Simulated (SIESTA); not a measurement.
## CuCl under changes of volume

One of the cells (21.250 Å³/atom); the others are scaled copies at fixed shape and fractional positions:

```
CELL_PARAMETERS angstrom
3.91000 0.00000 0.00000
-1.95500 3.38616 0.00000
0.00000 0.00000 6.42000
ATOMIC_POSITIONS crystal
Cu 0.66667 0.33333 0.50000
Cu 0.33333 0.66667 0.00000
Cl 0.66667 0.33333 0.88500
Cl 0.33333 0.66667 0.38500
```

| Item | Value |
| --- | --- |
| Program | SIESTA 5.4.2 |
| Functional | PBEsol |
| Potentials or basis | PseudoDojo 0.4 standard (PBEsol files) |
| Basis | DZP (energy shift 0.003 Ry; two zetas on semicore shells) |
| Grid cutoff | 800 Ry |
| Energy shift | 0.003 Ry |
| k mesh | 8 × 8 × 4 |
| Occupations | fermi-dirac, width 0.05 eV |
| Spin | no spin polarisation |

```tsv
volume (Å³/atom)	energy over the lowest point (meV/atom)	pressure (GPa)	gap on the mesh (eV)	largest force (eV/Å)
19.975	0.00	-2.8	0.88	0.131
20.400	8.60	-3.7	0.83	0.109
20.825	19.48	-4.5	0.79	0.090
21.250	32.26	-5.2	0.75	0.074
21.675	46.73	-5.7	0.71	0.059
22.100	62.65	-6.2	0.67	0.045
22.525	?	?	?	?
```

**Question.** What does the run at 22.525 Å³/atom give?

**Answer.** Energy over the lowest point 79.84 meV/atom; pressure -6.7 GPa; gap on the mesh 0.64 eV; largest force 0.032 eV/Å.

Worked out: A Birch-Murnaghan fit of order 3 (a polynomial in V^(-2/3)) to the other rows has no minimum within the range. It gives 79.80 meV/atom at 22.525 Å³/atom, against the run's 79.84, and -dE/dV = -6.7 GPa, against -6.7. A straight line through the other rows of the gap, of slope -2.05 eV per unit of ln V (its deformation potential), extrapolates to 0.63 eV, against the run's 0.64.

Energies are extrapolated to zero smearing.

Caveats: short orbitals over semicore shells can move pressures by several GPa; the basis of atomic orbitals isn't converged, which shifts pressures, moduli and gaps.

A mesh can miss the band edges.

Timing: 7 timed runs behind this (PBEsol single point; inputs of 4 atoms) took 43 to 45 s of wall time each (median 44 s), on one thread of Arm Neoverse V1. Launch command: `siesta CuCl.fdf > CuCl.out 2>&1`. The hosts were shared with other jobs.
